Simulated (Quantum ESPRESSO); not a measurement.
# Zr (Im-3m) in Quantum ESPRESSO: a series of runs

Runs on Zr. Level: PBEsol. Tasks: relaxation of cell and atoms.

Everything below comes from runs of Quantum ESPRESSO 7.5. Logs are shortened: lines on timing, memory, paths and dates and some standing lists are left out, and cuts for length are marked.

**1. The crystal as given**

It takes space group Im-3m (No. 229, cubic). The conventional cell has a = 3.620 Å, b = 3.620 Å, c = 3.620 Å, α = 90.00°, β = 90.00°, γ = 90.00°. Around Zr (site symmetry m-3m) lie 8 Zr at 3.14 Å.

This isn't the form of Zr at room conditions, which is hcp.

**2. Relaxation of cell and atoms, PBEsol, target pressure 5 GPa, at which the enthalpy is minimised**

pw.in

```
&CONTROL
  calculation = 'vc-relax'
  prefix = 'pwscf'
  outdir = './tmp'
  pseudo_dir = './pseudo'
  tprnfor = .true.
  tstress = .true.
  disk_io = 'low'
  nstep = 40
  forc_conv_thr = 0.0004
  etot_conv_thr = 1d-05
/
&SYSTEM
  ibrav = 0
  nat = 1
  ntyp = 1
  ecutwfc = 63
  ecutrho = 506
  nbnd = 12
  input_dft = 'pbesol'
  occupations = 'smearing'
  smearing = 'fd'
  degauss = 0.00367493
/
&ELECTRONS
  conv_thr = 2d-10
  electron_maxstep = 120
  mixing_beta = 0.5
/
&IONS
  ion_dynamics = 'bfgs'
/
&CELL
  cell_dynamics = 'bfgs'
  press = 50
  press_conv_thr = 0.3
/
ATOMIC_SPECIES
Zr    91.2240 Zr_pbe_v1.uspp.F.UPF
CELL_PARAMETERS angstrom
  -1.8100000000    1.8100000000    1.8100000000
   1.8100000000   -1.8100000000    1.8100000000
   1.8100000000    1.8100000000   -1.8100000000
ATOMIC_POSITIONS crystal
Zr     0.0000000000    0.0000000000    0.0000000000
K_POINTS automatic
10 10 10 0 0 0
```

Potentials or basis: SSSP 1.3 efficiency PBE.

Launch:

```sh
> OMP_NUM_THREADS=1 pw.x -in pw.in > pw.out
```

pw.out:

```text
This program is part of the open-source Quantum ESPRESSO suite
     for quantum simulation of materials; please cite
         "P. Giannozzi et al., J. Phys.:Condens. Matter 21 395502 (2009);
         "P. Giannozzi et al., J. Phys.:Condens. Matter 29 465901 (2017);
         "P. Giannozzi et al., J. Chem. Phys. 152 154105 (2020);
     in publications or presentations arising from this work. More details at

     IMPORTANT: XC functional enforced from input :
     Exchange-correlation= PBESOL
                           (   1   4  10   8   0   0   0)
     Any further DFT definition will be discarded
     Please, verify this is what you really want

     Message from routine setup:
     using ibrav=0 with symmetry is DISCOURAGED, use correct ibrav instead

     G-vector sticks info
     --------------------
     sticks:   dense  smooth     PW     G-vecs:    dense   smooth      PW
     Sum        1335     657    233                30765    10833    2315

     Using Slab Decomposition

     bravais-lattice index     =            0
     lattice parameter (alat)  =       5.9243  a.u.
     unit-cell volume          =     160.0635 (a.u.)^3
     number of atoms/cell      =            1
     number of atomic types    =            1
     number of electrons       =        12.00
     number of Kohn-Sham states=           12
     kinetic-energy cutoff     =      63.0000  Ry
     charge density cutoff     =     506.0000  Ry
     scf convergence threshold =      2.0E-10
     mixing beta               =       0.5000
     number of iterations used =            8  plain     mixing
     energy convergence thresh.=      1.0E-05
     force convergence thresh. =      4.0E-04
     press convergence thresh. =      3.0E-01
     Exchange-correlation= PBESOL
                           (   1   4  10   8   0   0   0)
     nstep                     =           40

     celldm(1)=   5.924314  celldm(2)=   0.000000  celldm(3)=   0.000000
     celldm(4)=   0.000000  celldm(5)=   0.000000  celldm(6)=   0.000000

     crystal axes: (cart. coord. in units of alat)
               a(1) = (  -0.577350   0.577350   0.577350 )
               a(2) = (   0.577350  -0.577350   0.577350 )
               a(3) = (   0.577350   0.577350  -0.577350 )

     reciprocal axes: (cart. coord. in units 2 pi/alat)
               b(1) = ( -0.000000  0.866025  0.866025 )
               b(2) = (  0.866025 -0.000000  0.866025 )
               b(3) = (  0.866025  0.866025  0.000000 )

     PseudoPot. # 1 for Zr read from file:
     Zr_pbe_v1.uspp.F.UPF
     Pseudo is Ultrasoft + core correction, Zval = 12.0
     Generated by new atomic code, or converted to UPF format
     Using radial grid of  887 points,  6 beta functions with:
                l(1) =   0
                l(2) =   0
                l(3) =   1
                l(4) =   1
                l(5) =   2
                l(6) =   2
     Q(r) pseudized with  6 coefficients,  rinner =    1.200   1.200   1.200
                                                       1.200   1.200

     atomic species   valence    mass     pseudopotential
     Zr               12.00    91.22400     Zr( 1.00)

     48 Sym. Ops., with inversion, found

   Cartesian axes

     site n.     atom                  positions (alat units)
         1        Zr     tau(   1) = (   0.0000000   0.0000000   0.0000000  )

     number of k points=    47  Fermi-Dirac smearing, width (Ry)=  0.0037
                       cart. coord. in units 2pi/alat
        k(    1) = (   0.0000000   0.0000000   0.0000000), wk =   0.0020000
        k(    2) = (   0.0866025   0.0866025   0.0000000), wk =   0.0240000
        k(    3) = (   0.1732051   0.1732051   0.0000000), wk =   0.0240000
        k(    4) = (   0.2598076   0.2598076   0.0000000), wk =   0.0240000
        k(    5) = (   0.3464102   0.3464102   0.0000000), wk =   0.0240000
        k(    6) = (  -0.4330127  -0.4330127   0.0000000), wk =   0.0120000
[... 39 lines left out ...]
        k(   46) = (  -0.8660254  -0.0866025  -0.0866025), wk =   0.0240000
        k(   47) = (  -0.8660254  -0.8660254  -0.8660254), wk =   0.0020000

     Dense  grid:    30765 G-vectors     FFT dimensions: (  45,  45,  45)

     Smooth grid:    10833 G-vectors     FFT dimensions: (  30,  30,  30)

     Initial potential from superposition of free atoms

     starting charge      11.9979, renormalised to      12.0000

     negative rho (up, down):  6.123E-02 0.000E+00
     Starting wfcs are   13 randomized atomic wfcs

     Self-consistent Calculation

     iteration #  1     ecut=    63.00 Ry     beta= 0.50
     Davidson diagonalization with overlap
     ethr =  1.00E-02,  avg # of iterations =  3.8

     Threshold (ethr) on eigenvalues was too large:
     Diagonalizing with lowered threshold

     Davidson diagonalization with overlap
     ethr =  1.36E-04,  avg # of iterations =  2.4

     negative rho (up, down):  6.145E-02 0.000E+00

     total energy              =     -98.99223059 Ry
     estimated scf accuracy    <       0.01736362 Ry

     iteration #  2     ecut=    63.00 Ry     beta= 0.50
     Davidson diagonalization with overlap
     ethr =  1.45E-04,  avg # of iterations =  1.9
[... 304 lines left out ...]
     atom    1 type  1   force =     0.00000000    0.00000000    0.00000000

     Total force =     0.000000     Total SCF correction =     0.000000

     Computing stress (Cartesian axis) and pressure

     negative rho (up, down):  6.201E-02 0.000E+00
          total   stress  (Ry/bohr**3)                   (kbar)     P=      -70.18
  -0.00047707   0.00000000   0.00000000          -70.18        0.00        0.00
   0.00000000  -0.00047707   0.00000000            0.00      -70.18        0.00
   0.00000000   0.00000000  -0.00047707            0.00        0.00      -70.18

     BFGS Geometry Optimization
     Energy error            =      8.5E-03 Ry
     Gradient error          =      0.0E+00 Ry/Bohr
     Cell gradient error     =      1.2E+02 kbar

     number of scf cycles    =   1
     number of bfgs steps    =   0

     enthalpy           new  =     -98.9403585172 Ry

     new trust radius        =       0.0516797990 bohr
     new conv_thr            =       0.0000000002 Ry

     new unit-cell volume =    150.45495 a.u.^3 (    22.29512 Ang^3 )
     density =      6.79436 g/cm^3

CELL_PARAMETERS (angstrom)
  -1.773032231   1.773032231   1.773032231
   1.773032231  -1.773032231   1.773032231
   1.773032231   1.773032231  -1.773032231
[... 1372 lines left out ...]
     Computing stress (Cartesian axis) and pressure

     negative rho (up, down):  6.123E-02 0.000E+00
          total   stress  (Ry/bohr**3)                   (kbar)     P=       49.98
   0.00033979  -0.00000000  -0.00000000           49.98       -0.00       -0.00
  -0.00000000   0.00033979  -0.00000000           -0.00       49.98       -0.00
  -0.00000000  -0.00000000   0.00033979           -0.00       -0.00       49.98

     Energy error            =      5.0E-07 Ry
     Gradient error          =      0.0E+00 Ry/Bohr
     Cell gradient error     =      1.6E-02 kbar

     bfgs converged in   5 scf cycles and   4 bfgs steps
     (criteria: energy <  1.0E-05 Ry, force <  4.0E-04 Ry/Bohr, cell <  3.0E-01 kbar)

     End of BFGS Geometry Optimization

     Final enthalpy           =     -98.9496093421 Ry

Begin final coordinates
     new unit-cell volume =    139.60164 a.u.^3 (    20.68683 Ang^3 )
     density =      7.32258 g/cm^3

CELL_PARAMETERS (angstrom)
  -1.729330419   1.729330419   1.729330419
   1.729330419  -1.729330419   1.729330419
   1.729330419   1.729330419  -1.729330419

ATOMIC_POSITIONS (crystal)
Zr               0.0000000000        0.0000000000        0.0000000000
End final coordinates

     Final scf calculation at the relaxed structure.
     The G-vectors are recalculated for the final unit cell
     Results may differ from those at the preceding step.

     G-vector sticks info
     --------------------
     sticks:   dense  smooth     PW     G-vecs:    dense   smooth      PW
     Sum        1219     611    219                26851     9453    2093

     Using Slab Decomposition

     bravais-lattice index     =            0
     lattice parameter (alat)  =       5.9243  a.u.
     unit-cell volume          =     139.6016 (a.u.)^3
     number of atoms/cell      =            1
     number of atomic types    =            1
     number of electrons       =        12.00
     number of Kohn-Sham states=           12
     kinetic-energy cutoff     =      63.0000  Ry
     charge density cutoff     =     506.0000  Ry
     scf convergence threshold =      2.0E-12
     mixing beta               =       0.5000
     number of iterations used =            8  plain     mixing
     press convergence thresh. =      3.0E-01
     Exchange-correlation= PBESOL
                           (   1   4  10   8   0   0   0)

     celldm(1)=   5.924314  celldm(2)=   0.000000  celldm(3)=   0.000000
     celldm(4)=   0.000000  celldm(5)=   0.000000  celldm(6)=   0.000000

     crystal axes: (cart. coord. in units of alat)
               a(1) = (  -0.551618   0.551618   0.551618 )
               a(2) = (   0.551618  -0.551618   0.551618 )
               a(3) = (   0.551618   0.551618  -0.551618 )

     reciprocal axes: (cart. coord. in units 2 pi/alat)
               b(1) = (  0.000000  0.906424  0.906424 )
               b(2) = (  0.906424  0.000000  0.906424 )
               b(3) = (  0.906424  0.906424  0.000000 )

     PseudoPot. # 1 for Zr read from file:
     Zr_pbe_v1.uspp.F.UPF
     Pseudo is Ultrasoft + core correction, Zval = 12.0
     Generated by new atomic code, or converted to UPF format
     Using radial grid of  887 points,  6 beta functions with:
                l(1) =   0
                l(2) =   0
                l(3) =   1
                l(4) =   1
                l(5) =   2
                l(6) =   2
     Q(r) pseudized with  6 coefficients,  rinner =    1.200   1.200   1.200
                                                       1.200   1.200

     atomic species   valence    mass     pseudopotential
     Zr               12.00    91.22400     Zr( 1.00)

     48 Sym. Ops., with inversion, found

   Cartesian axes

     site n.     atom                  positions (alat units)
         1        Zr     tau(   1) = (   0.0000000   0.0000000   0.0000000  )

     number of k points=    47  Fermi-Dirac smearing, width (Ry)=  0.0037
                       cart. coord. in units 2pi/alat
        k(    1) = (   0.0000000   0.0000000   0.0000000), wk =   0.0020000
        k(    2) = (   0.0906424   0.0906424   0.0000000), wk =   0.0240000
        k(    3) = (   0.1812847   0.1812847   0.0000000), wk =   0.0240000
        k(    4) = (   0.2719271   0.2719271  -0.0000000), wk =   0.0240000
        k(    5) = (   0.3625695   0.3625695   0.0000000), wk =   0.0240000
        k(    6) = (  -0.4532118  -0.4532118  -0.0000000), wk =   0.0120000
[... 39 lines left out ...]
        k(   46) = (  -0.9064236  -0.0906424  -0.0906424), wk =   0.0240000
        k(   47) = (  -0.9064236  -0.9064236  -0.9064236), wk =   0.0020000

     Dense  grid:    26851 G-vectors     FFT dimensions: (  45,  45,  45)

     Smooth grid:     9453 G-vectors     FFT dimensions: (  30,  30,  30)

     Initial potential from superposition of free atoms

     starting charge      11.9979, renormalised to      12.0000

     negative rho (up, down):  6.066E-02 0.000E+00
     Starting wfcs are   13 randomized atomic wfcs

     Self-consistent Calculation

     iteration #  1     ecut=    63.00 Ry     beta= 0.50
     Davidson diagonalization with overlap
     c_bands:  1 eigenvalues not converged
     c_bands:  1 eigenvalues not converged
     ethr =  1.00E-06,  avg # of iterations = 11.3

     negative rho (up, down):  6.070E-02 0.000E+00

     total energy              =     -98.99510906 Ry
     estimated scf accuracy    <       0.01406410 Ry

     iteration #  2     ecut=    63.00 Ry     beta= 0.50
     Davidson diagonalization with overlap
     ethr =  1.17E-04,  avg # of iterations =  1.9

     negative rho (up, down):  6.107E-02 0.000E+00

     total energy              =     -98.99694343 Ry
     estimated scf accuracy    <       0.00040674 Ry

     iteration #  3     ecut=    63.00 Ry     beta= 0.50
     Davidson diagonalization with overlap
     ethr =  3.39E-06,  avg # of iterations =  2.5
[... 304 lines left out ...]
     atom    1 type  1   force =     0.00000000    0.00000000    0.00000000

     Total force =     0.000000     Total SCF correction =     0.000000

     Computing stress (Cartesian axis) and pressure

     negative rho (up, down):  6.116E-02 0.000E+00
          total   stress  (Ry/bohr**3)                   (kbar)     P=       49.80
   0.00033855  -0.00000000  -0.00000000           49.80       -0.00       -0.00
  -0.00000000   0.00033855  -0.00000000           -0.00       49.80       -0.00
  -0.00000000  -0.00000000   0.00033855           -0.00       -0.00       49.80

=------------------------------------------------------------------------------=
   JOB DONE.
=------------------------------------------------------------------------------=
```

Run time: 33 s. Hardware: 1 thread of Intel Xeon 6975P-C (Granite Rapids), shared host; peak memory 0.15 GiB.

What came out:

```yaml
Free_energy: -1346.9232 eV
Relaxed_volume: 20.69 Å³/atom
Relaxed_cell: a = 2.995 Å, b = 2.995 Å, c = 2.995 Å, α = 109.47°, β = 109.47°, γ = 109.47°
Space_group_after_relaxing_to_0.05_Å: Im-3m (No. 229)
Energy_change_on_relaxing_the_enthalpy_is_what_falls: -31.2 meV/atom
Ionic_steps: 5
Pressure_after_relaxing: 5.0 GPa
Band_gap_on_the_k_mesh: none (metal or under the smearing width)
```

Step by step:
| step | energy change (eV) | largest force (eV/Å) | pressure (GPa) | volume (Å³) |
| --- | --- | --- | --- | --- |
| 1 | 0.0000 | 0.0000 | -7.02 | 23.72 |
| 2 | -0.0427 | 0.0000 | -2.35 | 22.30 |
| 3 | -0.0199 | 0.0000 | 6.68 | 20.37 |
| 4 | -0.0319 | 0.0000 | 4.89 | 20.71 |
| 5 | -0.0312 | 0.0000 | 5.00 | 20.69 |

Final structure:
```
Zr
1.0
    -1.72933    1.72933    1.72933
     1.72933   -1.72933    1.72933
     1.72933    1.72933   -1.72933
Zr
1
Cartesian
  0.0000 0.0000 0.0000
```

Caveat: the potentials were made for another functional, which shifts forces and pressure.

**3. Relaxation of cell and atoms, PBEsol, target pressure 10 GPa, at which the enthalpy is minimised**

pw.in, as its differences from that of step 2:

```diff
@@ -34,3 +34,3 @@
   cell_dynamics = 'bfgs'
-  press = 50
+  press = 100
   press_conv_thr = 0.3
```

Potentials or basis: SSSP 1.3 efficiency PBE.

Launch:

```sh
> OMP_NUM_THREADS=1 pw.x -in pw.in > pw.out
```

pw.out:

```text
This program is part of the open-source Quantum ESPRESSO suite
     for quantum simulation of materials; please cite
         "P. Giannozzi et al., J. Phys.:Condens. Matter 21 395502 (2009);
         "P. Giannozzi et al., J. Phys.:Condens. Matter 29 465901 (2017);
         "P. Giannozzi et al., J. Chem. Phys. 152 154105 (2020);
     in publications or presentations arising from this work. More details at

     IMPORTANT: XC functional enforced from input :
     Exchange-correlation= PBESOL
                           (   1   4  10   8   0   0   0)
     Any further DFT definition will be discarded
     Please, verify this is what you really want

     Message from routine setup:
     using ibrav=0 with symmetry is DISCOURAGED, use correct ibrav instead

     G-vector sticks info
     --------------------
     sticks:   dense  smooth     PW     G-vecs:    dense   smooth      PW
     Sum        1335     657    233                30765    10833    2315

     Using Slab Decomposition

     bravais-lattice index     =            0
     lattice parameter (alat)  =       5.9243  a.u.
[... 1954 lines left out ...]
        k(    5) = (   0.3678121   0.3678121   0.0000000), wk =   0.0240000
        k(    6) = (  -0.4597652  -0.4597652  -0.0000000), wk =   0.0120000
[... 39 lines left out ...]
        k(   46) = (  -0.9195304  -0.0919530  -0.0919530), wk =   0.0240000
        k(   47) = (  -0.9195304  -0.9195304  -0.9195304), wk =   0.0020000

     Dense  grid:    25699 G-vectors     FFT dimensions: (  40,  40,  40)

     Smooth grid:     8949 G-vectors     FFT dimensions: (  30,  30,  30)

     Initial potential from superposition of free atoms

     starting charge      11.9979, renormalised to      12.0000

     negative rho (up, down):  6.017E-02 0.000E+00
     Starting wfcs are   13 randomized atomic wfcs

     Self-consistent Calculation

     iteration #  1     ecut=    63.00 Ry     beta= 0.50
     Davidson diagonalization with overlap
     c_bands:  1 eigenvalues not converged
     c_bands:  1 eigenvalues not converged
     ethr =  1.00E-06,  avg # of iterations = 11.4

     negative rho (up, down):  6.025E-02 0.000E+00

     total energy              =     -98.99226066 Ry
     estimated scf accuracy    <       0.01345280 Ry
[... 323 lines left out ...]
     negative rho (up, down):  6.073E-02 0.000E+00
          total   stress  (Ry/bohr**3)                   (kbar)     P=       99.67
   0.00067755  -0.00000000  -0.00000000           99.67       -0.00       -0.00
  -0.00000000   0.00067755  -0.00000000           -0.00       99.67       -0.00
  -0.00000000  -0.00000000   0.00067755           -0.00       -0.00       99.67

=------------------------------------------------------------------------------=
   JOB DONE.
=------------------------------------------------------------------------------=
```

Run time: 33 s. Hardware: 1 thread of Intel Xeon 6975P-C (Granite Rapids), shared host; peak memory 0.15 GiB.

Results:

```
Free energy                                            : -1346.8828 eV
Relaxed volume                                         : 19.81 Å³/atom
Relaxed cell                                           : a = 2.953 Å, b = 2.953 Å, c = 2.953 Å, α = 109.47°, β = 109.47°, γ = 109.47°
Space group after relaxing (to 0.05 Å)                 : Im-3m (No. 229)
Energy change on relaxing (the enthalpy is what falls) : +9.1 meV/atom
Ionic steps                                            : 5
Pressure after relaxing                                : 10.0 GPa
Band gap on the k mesh                                 : none (metal or under the smearing width)
```

The path:
| step | energy change (eV) | largest force (eV/Å) | pressure (GPa) | volume (Å³) |
| --- | --- | --- | --- | --- |
| 1 | 0.0000 | 0.0000 | -7.02 | 23.72 |
| 2 | -0.0470 | 0.0000 | 0.03 | 21.72 |
| 3 | 0.0376 | 0.0000 | 12.67 | 19.41 |
| 4 | 0.0065 | 0.0000 | 9.73 | 19.86 |
| 5 | 0.0091 | 0.0000 | 9.99 | 19.81 |

Final structure:
```yaml
crystal:
  lattice:
    - [-1.70468, 1.70468, 1.70468]
    - [1.70468, -1.70468, 1.70468]
    - [1.70468, 1.70468, -1.70468]
  atoms:
    - { symbol: Zr, position: [0.00000, 0.00000, 0.00000] }
```

Levels at points of the mesh, in eV from the Fermi level:
```csv
k point,band 3,band 4,band 5,band 6,band 7,band 8,band 9,band 10
"(0.00, 0.00, 0.00)",-25.28,-25.28,-5.54,1.20,1.20,1.20,4.15,4.15
"(0.00, 0.00, -0.50)",-25.78,-25.30,-3.26,-0.98,2.45,4.25,5.05,7.69
"(-0.50, -0.50, -0.50)",-26.36,-26.36,-3.27,-3.27,6.81,6.81,6.81,8.74
```

Caveat: the potentials were made for another functional, which shifts forces and pressure; the volume moved by over 15 % at a fixed basis, so the end points are rough.

(Continued in part 2 of 2.)
